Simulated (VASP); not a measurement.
Set up this calculation in VASP 6.6.1, as the native input.

* Task: relaxation of the atoms
* Functional: PBEsol
* Potentials or basis: VASP PAW PBE potentials, release 64 (Nd_3), 4f in core
* Cutoff: 520 eV
* k mesh: 9 × 9 × 9
* Occupations: methfessel-paxton, width 0.2 eV
* Spin: collinear spin, ferromagnetic start
* Starting moments: [3.0] μB
* Hubbard terms: Nd f U = 4 eV
* Further INCAR settings: ALGO = Fast; EDIFF = 1e-06; IBRION = 2; POTIM = 0.1; EDIFFG = -0.02; NSW = 40

The structure of Nd lies in POSCAR:

```
Nd
3.6489
   -0.566082106936      0.585121269424      0.580688700704
    0.555850804352     -0.574828304421      0.560164433117
    0.561358491600      0.570104689084     -0.570395735701
Nd
1
Direct
    0.0213190000     -0.0431480000     -0.0132390000
```

This isn't the form of Nd at room conditions, which is double hcp.

The cell isn't the ideal one: cell strained at random at fixed volume.

These files were run (other wordings do the same):

INCAR

```
ALGO = Fast
EDIFF = 1E-6
EDIFFG = -0.02
ENCUT = 520
GGA = PS
IBRION = 2
ISIF = 2
ISMEAR = 1
ISPIN = 2
LASPH = T
LCHARG = F
LDAU = T
LDAUJ = 0
LDAUL = 3
LDAUPRINT = 1
LDAUTYPE = 2
LDAUU = 4
LMAXMIX = 6
LORBIT = 11
LREAL = F
LWAVE = F
MAGMOM = 3
NELM = 150
NSW = 40
POTIM = 0.1
PREC = Accurate
SIGMA = 0.2
```

KPOINTS

```
k-points
0
Gamma
  9 9 9
```

Potentials or basis: VASP PAW PBE potentials, release 64 (Nd_3), 4f in core.

The run is started by

```sh
$ cat potpaw_PBE.64/Nd_3/POTCAR > POTCAR
$ mpirun -np 1 vasp_std > vasp.out
```

It gave:

The pressure after relaxing is -2.4 GPa and the band gap on the k mesh is none (metal or under the smearing width). The net moment is 0.00 μB per cell and the valence electrons inside the program's atomic spheres are Nd 8.88.

Caveat: the magnetic or orbital state may not be the lowest; the relaxation stopped at its first step, so nothing moved; U is put on an f shell that these potentials keep in the core, so it has next to no effect; the PAW data sets were made with another functional, which shifts forces and pressure a little; spin-orbit coupling is left out, which moves the levels of the heavy elements; the 4f electrons are frozen in the core as for a trivalent ion, so they carry no moment and show no levels.

It took 3.1 min on 1 thread of Intel(R) Xeon(R) 6975P-C (Granite Rapids) (shared host), peak memory 0.35 GiB.
